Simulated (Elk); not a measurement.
# Al (Im-3m) in Elk: notebook

The runs below take Al through band structure, with PBEsol, LDA.

Everything below comes from runs of Elk 11.2.3 (patched build). Logs are shortened: lines on timing, memory, paths and dates and some standing lists are left out, and cuts for length are marked.

## Step 1: The structure

Symmetry: Im-3m, No. 229, cubic system. The conventional cell has a = 3.182 Å, b = 3.182 Å, c = 3.182 Å, α = 90.00°, β = 90.00°, γ = 90.00°. Around Al (site symmetry m-3m) lie 8 Al at 2.76 Å.

This isn't the form of Al at room conditions, which is fcc.

## Step 2: Band structure, PBEsol

elk.in reads:

```
tasks
  0
  21

xctype
  22

rgkmax
  8.0

gmaxvr
  14.0

lmaxapw
  9

lmaxo
  8

nrmtscf
  1.5

nempty
  8

epspot
  1e-06

epsengy
  1e-05

maxscl
  120

stype
  3

swidth
  0.001837466

tforce
  .true.

plot1d
  6 80
  0.0 0.0 0.0
  0.5 -0.5 0.5
  0.0 0.0 0.5
  0.0 0.0 0.0
  0.25 0.25 0.25
  0.5 -0.5 0.5

sppath
  './'

avec
  -3.00696752849 3.00696752849 3.00696752849
  3.00696752849 -3.00696752849 3.00696752849
  3.00696752849 3.00696752849 -3.00696752849

atoms
  1
  'Al.in'
  1
  0.0000000000 0.0000000000 0.0000000000   0.000 0.000 0.000

ngridk
  12 12 12
```

Al.in reads:

```
 'Al'                                       : spsymb
 'aluminium'                                : spname
  -13.0000                                  : spzn
   49184.33496                              : spmass
  0.554700E-06    2.2000    55.3437    400    : rminsp, rmt, rmaxsp, nrmt
   6                                        : nstsp
   1   0   1   2.00000  T                   : nsp, lsp, ksp, occsp, spcore
   2   0   1   2.00000  T
   2   1   1   2.00000  F
   2   1   2   4.00000  F
   3   0   1   2.00000  F
   3   1   1   1.00000  F
   1                                        : apword
    0.1500   0  F                           : apwe0, apwdm, apwve
   0                                        : nlx
  4    : nlorb
   0   2                                    : lorbl, lorbord
    0.1500   0  F                           : lorbe0, lorbdm, lorbve
    0.1500   1  F
   1   2                                    : lorbl, lorbord
    0.1500   0  F                           : lorbe0, lorbdm, lorbve
    0.1500   1  F
   1   2                                    : lorbl, lorbord
    0.1500   0  F                           : lorbe0, lorbdm, lorbve
   -2.5562   0  T
   2   2
    0.3000   0  F
    0.3000   1  F
```

Potentials or basis: APW+lo.

Launch:

```console
$ OMP_NUM_THREADS=2 elk
```

INFO.OUT:

```text
┌─────────────────────────┐
│ Elk code version 11.2.3 │
└─────────────────────────┘

All units are atomic (Hartree, Bohr, etc.)

┌─────────────────────────────────────────────────┐
│ Ground-state run starting from atomic densities │
└─────────────────────────────────────────────────┘

Lattice vectors :
  -3.006967528       3.006967528       3.006967528
   3.006967528      -3.006967528       3.006967528
   3.006967528       3.006967528      -3.006967528

Reciprocal lattice vectors :
  0.4141756949E-16   1.044771060       1.044771060
   1.044771060      0.4141756949E-16   1.044771060
   1.044771060       1.044771060      0.4141756949E-16

Unit cell volume      :    108.7542421
Brillouin zone volume :    2.280832533

Muffin-tin inner radius fraction :   0.1000000000E-01

Nuclei treated as point charges

Species : 1 (Al)
 parameters loaded from : Al.in
 name : aluminium
 nuclear charge    :   -13.00000000
 electronic charge :    13.00000000
 atomic mass :    49184.33496
 muffin-tin radius :    2.200000000
 number of radial points in muffin-tin :    597
 inner part over the whole radius :   0.9988253821E-02
 number on inner part of muffin-tin    :    421
 approximate nuclear radius :   0.5839653600E-04
 number of mesh points to nuclear radius :    194
 atomic positions (lattice), magnetic fields (Cartesian) :
  1 :   0.00000000  0.00000000  0.00000000    0.00000000  0.00000000  0.00000000

Total number of atoms per unit cell :    1
Total muffin-tin volume :    44.60223810
 ratio of muffin-tin to unit cell volume :   0.4101195249

Spin treatment :
 spin-unpolarised

Number of Bravais lattice symmetries :   48
Number of crystal symmetries         :   48
Crystal has inversion symmetry
Real symmetric eigensolver will be used

k-point grid :     12    12    12
k-point offset :    0.000000000       0.000000000       0.000000000
k-point set is reduced with full crystal symmetry group
Total number of k-points :       72

Muffin-tin radius times maximum |G+k| :    8.000000000
 using average radius
Maximum |G+k| for APW functions       :    3.636363636
Maximum (1/2)|G+k|²                   :    6.611570248
Maximum |G| for potential and density :    14.00000000
Constant for pseudocharge density :    8
 order of it for each species :   15
 order of it for pair densities of each species (exact exchange by exxq0 0: 17) :   13
[... 54 lines left out ...]
 Coulomb potential           :     -348.29181675477
 nuclear-nuclear             :     -51.133779070511
 electron-nuclear            :     -484.37191906581
 Madelung                    :     -292.72140749393
 xc potential                :     -23.850929917323
 exchange                    :     -17.551073575914
 correlation                 :    -0.58814371449916
 electron entropic           :    -0.15515348868877E-03
 total energy                :     -242.44741383530
[... 9 lines left out ...]
Charges :
 core                        :    4.000000000
 valence                     :    9.000000000
 interstitial                :    1.772348539
 muffin-tins (core leakage)
  species : 1 (Al)
   atom 1                    :    11.22765146     (  0.5051518880E-03)
 total in muffin-tins        :    11.22765146
 total calculated charge     :    12.99949615
 total charge                :    13.00000000
 error                       :   0.5038509081E-03

┌─────────────────┐
│ Loop number : 2 │
└─────────────────┘

Energies :
 Fermi                       :     0.21990242551067
 sum of occupied eigenvalues :     -129.58080283491
 electron kinetic            :      242.43432091621
 core electron kinetic       :      180.37060871536
 Coulomb                     :     -466.86907620659
 Coulomb potential           :     -348.29206755858
 nuclear-nuclear             :     -51.133779070511
 electron-nuclear            :     -484.37517466009
 Madelung                    :     -292.72304242730
 xc potential                :     -23.723056192538
 exchange                    :     -17.551235724027
 correlation                 :    -0.58814458048796
 electron entropic           :    -0.15511683177527E-03
 total energy                :     -242.57429071173
[... 9 lines left out ...]
Charges :
 core                        :    4.000000000
 valence                     :    9.000000000
 interstitial                :    1.772234638
 muffin-tins (core leakage)
  species : 1 (Al)
   atom 1                    :    11.22776536     (  0.5048879774E-03)
 total in muffin-tins        :    11.22776536
 total calculated charge     :    12.99949642
 total charge                :    13.00000000
 error                       :   0.5035849281E-03

RMS change in Kohn-Sham potential (target) :   0.6084625857     (  0.1000000000E-05)
Absolute change in total energy (target)   :   0.1268768764     (  0.1000000000E-04)

[... 10 loops left out; their totals and residuals stand in TOTENERGY.OUT and RMSDVS.OUT ...]

┌──────────────────┐
│ Loop number : 13 │
└──────────────────┘

Energies :
 Fermi                       :     0.27692059369895
 sum of occupied eigenvalues :     -129.17599380606
 electron kinetic            :      242.77617190617
 core electron kinetic       :      180.41299864991
 Coulomb                     :     -466.96820133246
 Coulomb potential           :     -348.28461377410
 nuclear-nuclear             :     -51.133779070511
 electron-nuclear            :     -484.58049976488
 Madelung                    :     -292.82589444541
 xc potential                :     -23.667551938136
 exchange                    :     -17.562082201782
 correlation                 :    -0.58819160394011
 electron entropic           :    -0.15125879759158E-03
 total energy                :     -242.34245449081
[... 9 lines left out ...]
Charges :
 core                        :    4.000000000
 valence                     :    9.000000000
 interstitial                :    1.761850858
 muffin-tins (core leakage)
  species : 1 (Al)
   atom 1                    :    11.23814914     (  0.4811717061E-03)
 total in muffin-tins        :    11.23814914
 total calculated charge     :    12.99952034
 total charge                :    13.00000000
 error                       :   0.4796598922E-03

RMS change in Kohn-Sham potential (target) :   0.1874474672E-07 (  0.1000000000E-05)
Absolute change in total energy (target)   :   0.3970761696E-05 (  0.1000000000E-04)

Convergence targets achieved

┌──────────────────┐
│ Loop number : 14 │
└──────────────────┘

Energies :
 Fermi                       :     0.27692059337397
 sum of occupied eigenvalues :     -129.17599391814
 electron kinetic            :      242.77617194336
 core electron kinetic       :      180.41299864681
 Coulomb                     :     -466.96820129601
 Coulomb potential           :     -348.28461372939
 nuclear-nuclear             :     -51.133779070511
 electron-nuclear            :     -484.58049973669
 Madelung                    :     -292.82589443132
 xc potential                :     -23.667552132116
 exchange                    :     -17.562082201555
 correlation                 :    -0.58819160392124
 electron entropic           :    -0.15125879566789E-03
 total energy                :     -242.34245441692
[... 9 lines left out ...]
Charges :
 core                        :    4.000000000
 valence                     :    9.000000000
 interstitial                :    1.761850853
 muffin-tins (core leakage)
  species : 1 (Al)
   atom 1                    :    11.23814915     (  0.4811716996E-03)
 total in muffin-tins        :    11.23814915
 total calculated charge     :    12.99952034
 total charge                :    13.00000000
 error                       :   0.4796598856E-03

┌──────────────────────────────┐
│ Self-consistent loop stopped │
└──────────────────────────────┘

Warning : core states of species 1 leak from the muffin-tin :   0.4811716996E-03

Wrote STATE.OUT

Warning : forces can be off the total's slope at a low rgkmax or by a GGA

Forces :
 species :    1 (Al)
  atom :    1
   Hellmann-Feynman          :     0.00000000   -0.00000000   -0.00000000
   IBS                       :    -0.00000000    0.00000000    0.00000000
   total force               :     0.00000000    0.00000000    0.00000000
   total magnitude           :     0.00000000
```

Wall time 5.6 s (2 threads of Arm Neoverse V1, shared host); peak memory 0.08 GiB.

Results:

| Quantity | Value |
| --- | --- |
| Free energy | -6594.4741 eV |
| Band gap along the path | none (metal or under the smearing width) |
| Density of states at the Fermi level | 0.50 states/eV per cell |

Levels at the corners of the path, in eV from the Fermi level:
```
point  band 4  band 5  band 6  band 7  band 8  band 9
    Γ  -11.27   13.42   13.42   13.42   15.04   15.04
    H    1.92    1.92    1.92    2.97    2.97    5.88
    N   -4.39   -3.87    8.35    8.36   10.19   11.64
    Γ  -11.27   13.42   13.42   13.42   15.04   15.04
    P   -1.00   -1.00   -1.00    0.54   22.09   22.09
    H    1.92    1.92    1.92    2.97    2.97    5.88
```

Caveat: some core charge leaks from the spheres.

## Step 3: Band structure, LDA

elk.in, as its differences from that of step 2:

```diff
@@ -5,3 +5,3 @@
 xctype
-  22
+  3
```

Al.in is that of step 2.

Potentials or basis: APW+lo.

Launch:

```console
$ OMP_NUM_THREADS=2 elk
```

INFO.OUT:

```text
┌─────────────────────────┐
│ Elk code version 11.2.3 │
└─────────────────────────┘

All units are atomic (Hartree, Bohr, etc.)

┌─────────────────────────────────────────────────┐
│ Ground-state run starting from atomic densities │
└─────────────────────────────────────────────────┘

Lattice vectors :
  -3.006967528       3.006967528       3.006967528
   3.006967528      -3.006967528       3.006967528
   3.006967528       3.006967528      -3.006967528

Reciprocal lattice vectors :
  0.4141756949E-16   1.044771060       1.044771060
   1.044771060      0.4141756949E-16   1.044771060
   1.044771060       1.044771060      0.4141756949E-16

Unit cell volume      :    108.7542421
Brillouin zone volume :    2.280832533

Muffin-tin inner radius fraction :   0.1000000000E-01

Nuclei treated as point charges

Species : 1 (Al)
 parameters loaded from : Al.in
 name : aluminium
 nuclear charge    :   -13.00000000
 electronic charge :    13.00000000
 atomic mass :    49184.33496
 muffin-tin radius :    2.200000000
 number of radial points in muffin-tin :    597
 inner part over the whole radius :   0.9988253821E-02
 number on inner part of muffin-tin    :    421
 approximate nuclear radius :   0.5839653600E-04
 number of mesh points to nuclear radius :    194
 atomic positions (lattice), magnetic fields (Cartesian) :
  1 :   0.00000000  0.00000000  0.00000000    0.00000000  0.00000000  0.00000000

Total number of atoms per unit cell :    1
Total muffin-tin volume :    44.60223810
 ratio of muffin-tin to unit cell volume :   0.4101195249

Spin treatment :
 spin-unpolarised

Number of Bravais lattice symmetries :   48
Number of crystal symmetries         :   48
Crystal has inversion symmetry
Real symmetric eigensolver will be used

k-point grid :     12    12    12
k-point offset :    0.000000000       0.000000000       0.000000000
k-point set is reduced with full crystal symmetry group
Total number of k-points :       72

Muffin-tin radius times maximum |G+k| :    8.000000000
 using average radius
Maximum |G+k| for APW functions       :    3.636363636
Maximum (1/2)|G+k|²                   :    6.611570248
Maximum |G| for potential and density :    14.00000000
Constant for pseudocharge density :    8
[... 97 lines left out ...]
 nuclear-nuclear             :     -51.133779070511
 electron-nuclear            :     -483.60406630922
 Madelung                    :     -292.33767549106
 xc potential                :     -23.486523066382
 exchange                    :     -16.700718030943
 correlation                 :    -0.98894399741771
 electron entropic           :    -0.14991298295035E-03
 total energy                :     -242.01443315852
[... 9 lines left out ...]
Charges :
 core                        :    4.000000000
 valence                     :    9.000000000
 interstitial                :    1.755437159
 muffin-tins (core leakage)
  species : 1 (Al)
   atom 1                    :    11.24456284     (  0.5266261948E-03)
 total in muffin-tins        :    11.24456284
 total calculated charge     :    12.99947457
 total charge                :    13.00000000
 error                       :   0.5254291803E-03

RMS change in Kohn-Sham potential (target) :   0.1812998724E-01 (  0.1000000000E-05)
Absolute change in total energy (target)   :   0.3521510812E-02 (  0.1000000000E-04)

[... 11 loops left out; their totals and residuals stand in TOTENERGY.OUT and RMSDVS.OUT ...]

┌──────────────────┐
│ Loop number : 14 │
└──────────────────┘

Energies :
 Fermi                       :     0.27104705179184
 sum of occupied eigenvalues :     -128.96124019274
 electron kinetic            :      242.13587059199
 core electron kinetic       :      179.64464348784
 Coulomb                     :     -466.34707573181
 Coulomb potential           :     -347.71352287775
 nuclear-nuclear             :     -51.133779070511
 electron-nuclear            :     -483.91273930821
 Madelung                    :     -292.49031429293
 xc potential                :     -23.383587906975
 exchange                    :     -16.715105523686
 correlation                 :    -0.98934756832622
 electron entropic           :    -0.14580588568125E-03
 total energy                :     -241.91580403771
[... 9 lines left out ...]
Charges :
 core                        :    4.000000000
 valence                     :    9.000000000
 interstitial                :    1.742626556
 muffin-tins (core leakage)
  species : 1 (Al)
   atom 1                    :    11.25737344     (  0.5016696180E-03)
 total in muffin-tins        :    11.25737344
 total calculated charge     :    12.99950005
 total charge                :    13.00000000
 error                       :   0.4999525197E-03

RMS change in Kohn-Sham potential (target) :   0.1940297356E-08 (  0.1000000000E-05)
Absolute change in total energy (target)   :   0.4272781894E-05 (  0.1000000000E-04)

Convergence targets achieved

┌──────────────────┐
│ Loop number : 15 │
└──────────────────┘

Energies :
 Fermi                       :     0.27104705131110
 sum of occupied eigenvalues :     -128.96124021060
 electron kinetic            :      242.13587056378
 core electron kinetic       :      179.64464348069
 Coulomb                     :     -466.34707572317
 Coulomb potential           :     -347.71352287474
 nuclear-nuclear             :     -51.133779070511
 electron-nuclear            :     -483.91273929533
 Madelung                    :     -292.49031428580
 xc potential                :     -23.383587899635
 exchange                    :     -16.715105523110
 correlation                 :    -0.98934756831774
 electron entropic           :    -0.14580588562730E-03
 total energy                :     -241.91580405670
[... 9 lines left out ...]
Charges :
 core                        :    4.000000000
 valence                     :    9.000000000
 interstitial                :    1.742626556
 muffin-tins (core leakage)
  species : 1 (Al)
   atom 1                    :    11.25737344     (  0.5016696165E-03)
 total in muffin-tins        :    11.25737344
 total calculated charge     :    12.99950005
 total charge                :    13.00000000
 error                       :   0.4999525182E-03

┌──────────────────────────────┐
│ Self-consistent loop stopped │
└──────────────────────────────┘

Warning : core states of species 1 leak from the muffin-tin :   0.5016696165E-03

Wrote STATE.OUT

Forces :
 species :    1 (Al)
  atom :    1
   Hellmann-Feynman          :     0.00000000   -0.00000000   -0.00000000
   IBS                       :    -0.00000000    0.00000000    0.00000000
   total force               :     0.00000000    0.00000000    0.00000000
   total magnitude           :     0.00000000
```

stdout:

```text
┌─────────────────────────────────┐
│ Elk code version 11.2.3 started │
└─────────────────────────────────┘

┌──────────────────┐
│ Current task : 0 │
└──────────────────┘

┌───────────────────┐
│ Current task : 21 │
└───────────────────┘

Info(bandstr):
 Band structure plot written to BAND_Sss_Aaaaa.OUT
 for all species and atoms

 Columns in the file are :
  distance, eigenvalue, total atomic character, l character (l = 0...3)

 Fermi energy is at zero in plot

 Vertex location lines written to BANDLINES.OUT

┌──────────────────┐
│ Elk code stopped │
└──────────────────┘
```

It took 5.8 s on 2 threads of Arm Neoverse V1, shared host; peak memory 0.09 GiB.

What came out:

```yaml
Free_energy: -6582.8644 eV
Band_gap_along_the_path: none (metal or under the smearing width)
Density_of_states_at_the_Fermi_level: 0.47 states/eV per cell
```

Levels at the corners of the path, in eV from the Fermi level:
| point | band 4 | band 5 | band 6 | band 7 | band 8 | band 9 |
| --- | --- | --- | --- | --- | --- | --- |
| Γ | -11.23 | 13.36 | 13.36 | 13.36 | 14.80 | 14.80 |
| H | 1.91 | 1.91 | 1.91 | 3.05 | 3.05 | 5.67 |
| N | -4.33 | -3.88 | 8.26 | 8.37 | 10.16 | 11.57 |
| Γ | -11.23 | 13.36 | 13.36 | 13.36 | 14.80 | 14.80 |
| P | -0.96 | -0.96 | -0.96 | 0.42 | 21.91 | 21.91 |
| H | 1.91 | 1.91 | 1.91 | 3.05 | 3.05 | 5.67 |

Caveat: some core charge leaks from the spheres.
